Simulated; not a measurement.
Field gradients of BAs with Fe replacing B from run to run

Cell of run 1: a supercell of BAs (zinc blende type, F-43m) built from a COD entry, with the ions relaxed around the defect (PBE).

Space group F-43m (No. 216); a = 14.3310 Å.

```
site  Wyckoff  site symmetry       x       y       z
  Fe       4a           -43m  0.0000  0.0000  0.0000
  B2      48h            ..m  0.1677  0.0003  0.1677
  B5      16e            .3m  0.3334  0.8334  0.1666
  B9      16e            .3m  0.6665  0.6665  0.3335
 B15      24f           2.mm  0.5000  0.6667  0.5000
As28      16e            .3m  0.0885  0.9115  0.0885
As29      24g           2.mm  0.2500  0.9165  0.2500
As33      48h            ..m  0.5832  0.7500  0.4168
As41      16e            .3m  0.4167  0.5833  0.4167
As54       4c           -43m  0.7500  0.2500  0.7500
```

One atom of each set is listed; the run and its k-mesh use a cell of 54 atoms with edges of 10.13, 10.13, 10.13 Å.

All runs are DFT with the program (plane waves and PAW, scalar-relativistic unless spin–orbit coupling is named, Γ-centred meshes, Fermi–Dirac smearing where given) in this cell. Start moments of run 1 as typed (μB): 5 on each Fe, none on the rest.

Run 1: PBE, with a start moment, atoms relaxed; 420 eV, 2×2×2 k-points, smearing 0.01 eV.
Run 2: r2SCAN, with a start moment, at the relaxed atoms; 500 eV, 2×2×2 k-points, smearing 0.01 eV.
Run 3: PBE+U, with a start moment, at the relaxed atoms; 420 eV, 2×2×2 k-points, smearing 0.01 eV (U = 4.0 eV on Fe d).

(1) What does each run give, and what moves the gradients most?

## Answers

(1) 

```json
{"run": "1", "As28 V_zz (η)": "-6.82 (0.00)", "As29 V_zz (η)": "-0.92 (0.87)", "As33 V_zz (η)": "0.53 (0.46)", "As41 V_zz (η)": "0.19 (0.00)", "absolute moment (μB)": "1.1"}
{"run": "2", "As28 V_zz (η)": "-8.25 (0.00)", "As29 V_zz (η)": "-0.93 (0.69)", "As33 V_zz (η)": "0.51 (0.53)", "As41 V_zz (η)": "0.20 (0.00)", "absolute moment (μB)": "2.0"}
{"run": "3", "As28 V_zz (η)": "-8.84 (0.00)", "As29 V_zz (η)": "-1.08 (0.61)", "As33 V_zz (η)": "0.53 (0.71)", "As41 V_zz (η)": "0.16 (0.00)", "absolute moment (μB)": "3.4"}
```

V_zz in 10²¹ V/m²; 4 of the 10 sets of like atoms are followed. Against run 1, the gradient tensors on these sites move by at most 1.44 in run 2 (As28), 2.02 in run 3 (As28). Taken one at a time, the Hubbard term moves the tensors on these sites by up to 2.02 (largest principal value of the change, on As28), the functional (r2SCAN with its higher cutoff) by 1.44 (As28). Without a gap such differences can lie within the error of the k-mesh, so this order isn't firm. The absolute moment differs much between the runs, so part of the changes comes from the spin state. The defect's own atom has next to no gradient in any run.

The defect repeats with the cell of 54 atoms, so it feels its images: sites between two images don't show the values beside a lone defect, and zeros or small values of η there can come from the images' arrangement. The relaxation keeps the site symmetry -43m of the start, so the impurity can't leave its site; a distortion that would localise the partly filled state isn't explored. In runs 2, 3 the program didn't check the stability of the electronic state in full, so a lower one may lie near. The cell keeps the host's lattice, at a calculated pressure of 6 GPa in run 3. In runs 1, 2, 3 the defect cell has no gap above 0.1 eV, so the values hang on the smearing and the k-mesh. Runs 1, 2: The run lost most of its start moments on Fe; a state with other moments may lie lower.

Cost: 3 timed runs behind this (inputs of 54 atoms) needed 2.6 to 8.8 min of wall time each, on 4 threads of Arm Neoverse V2. Launch command: `dft run input.yaml --threads 4 --pin off --max-ram 10240MiB --backend cpu --events-out ev --progress --plain --runs-dir out`. The machines were shared, so the times are rough. The program was a development build.
